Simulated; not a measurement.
Input and command of a calculation (plane waves; scalar-relativistic PAW potentials unless the input names others):

```yaml
crystal:
  lattice:
    - [1.2326192952, 0.7116530819, 2.5832086733]
    - [-1.2326192952, 0.7116530819, 2.5832086733]
    - [0.0, -1.4233061638, 2.5832086733]
  atoms:
    - { symbol: b, position: [1.0023996471, 1.0023996471, 1.0023996471] }
    - { symbol: "N", position: [0.3300333529, 0.3300333529, 0.3300333529] }
basis:
  ecutwfc: 420
kpoints:
  mp_grid: { grid: [12, 12, 12] }
hamiltonian:
  xc: pbe
  dispersion: d3bj
scf:
  occupations: { method: fixed }
  max_iter: 50
output:
  forces: true
  eigenvalues: true
  stress: true
```

```bash
dft run input.yaml --threads 1 --pin off --max-ram 3072MiB --backend cpu --events-out ev --progress --plain --runs-dir out
```

Task: Will this input run?

Result: The program refuses it, because of an unknown element (crystal.atoms[0].symbol: "B" → "b"). With the sound run's settings it is accepted.

Abridged log:
```
Error: YAML parse error: error: line 7 column 17: `b` is not an element symbol (H … Og, case-exact)
 --> <input>:7:17
  |
5 |     - [0.0, -1.4233061638, 2.5832086733]
6 |   atoms:
7 |     - { symbol: b, position: [1.0023996471, 1.0023996471, 1.0023996471] }
  |                 ^ `b` is not an element symbol (H … Og, case-exact)
8 |     - { symbol: "N", position: [0.3300333529, 0.3300333529, 0.3300333529] }
9 | basis:
  |
```